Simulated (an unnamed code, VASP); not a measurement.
CoH: VASP beside the unnamed code

File INCAR:

```
SYSTEM = CoH
ALGO = Normal
EDIFF = 1E-7
ENCUT = 520
GGA = PE
ISIF = 2
ISMEAR = -1
ISPIN = 2
LASPH = .TRUE.
LCHARG = .FALSE.
LMAXMIX = 4
LORBIT = 11
LREAL = .FALSE.
LWAVE = .FALSE.
MAGMOM = 2 0
NBANDS = 16
NELM = 100
PREC = Accurate
SIGMA = 0.05
```

Contents of KPOINTS:

```
k-points
0
G
  12 12 12
  0 0 0
```

The input POSCAR:

```
CoH
1.0
    0.0000000000      1.8672139874      1.8672139874
    1.8672139874      0.0000000000      1.8672139874
    1.8672139874      1.8672139874      0.0000000000
Co H
1 1
Direct
    0.0000000000      0.0000000000      0.0000000000
    0.5000000000      0.5000000000      0.5000000000
```

The input input.yaml:

```yaml
crystal:
  lattice:
    - [0.0, 1.8672139874, 1.8672139874]
    - [1.8672139874, 0.0, 1.8672139874]
    - [1.8672139874, 1.8672139874, 0.0]
  atoms:
    - { symbol: Co, position: [0.0, 0.0, 0.0], spin: 2.0 }
    - { symbol: H, position: [0.5, 0.5, 0.5] }
hamiltonian:
  xc: pbe
  pseudopotentials: { kind: paw }
magnetization:
  spin_polarized: true
kpoints:
  mp_grid: { grid: [12, 12, 12] }
scf:
  occupations: { method: fermi_dirac, width: 0.05 }
output:
  forces: true
  stress: true
  eigenvalues: true
```

Change from the starting cell: volume scaled by 1.04.

Alike in both runs: task single point; functional PBE; k mesh 12 × 12 × 12; occupations fermi-dirac, width 0.05 eV; collinear spin, ferromagnetic start.

|  | VASP | unnamed code |
| --- | --- | --- |
| version | VASP 6.6.1 | unnamed code |
| potentials or method | VASP PAW PBE potentials, release 64 (Co, H) | unnamed-code PAW |
| plane-wave cutoff (eV) | 520 | 420 |
| valence electrons in the cell | 10 | 18 |

The unnamed code gave:

```
gap on the k mesh at the Fermi level (eV)                     : none
pressure (GPa)                                                : -5.3
net moment per atom (μB)                                      : 0.60
size of the moment on the site where the two differ most (μB) : 1.20
```

Question: Estimate VASP's values.

Answer: gap on the k mesh at the Fermi level (eV): none; pressure (GPa): -5.7; net moment per atom (μB): 0.59; size of the moment on the site where the two differ most (μB): 1.23.

Site moments also hang on the region over which each program counts them. A gap of «none» marks a metal or a gap that the smearing closes. The functional is the same, so the differences come from potentials, cutoffs and numerics. The two sets of potentials don't hold the same shells in valence.

Caveats: the pressure holds a Pulay correction of +0.3 GPa for the finite cutoff (unnamed code).

Time and hardware:

- unnamed code: 1.4 s of wall time on 2 threads of an Arm Neoverse V2, started by `dft run input.yaml --threads 2 --pin off --max-ram 5120MiB --backend cpu --events-out ev --progress --plain --runs-dir out`.

Each time is that of a single run on a host shared with other jobs, which can slow it. A time includes anything else that the run computed. The unnamed code was a development build.
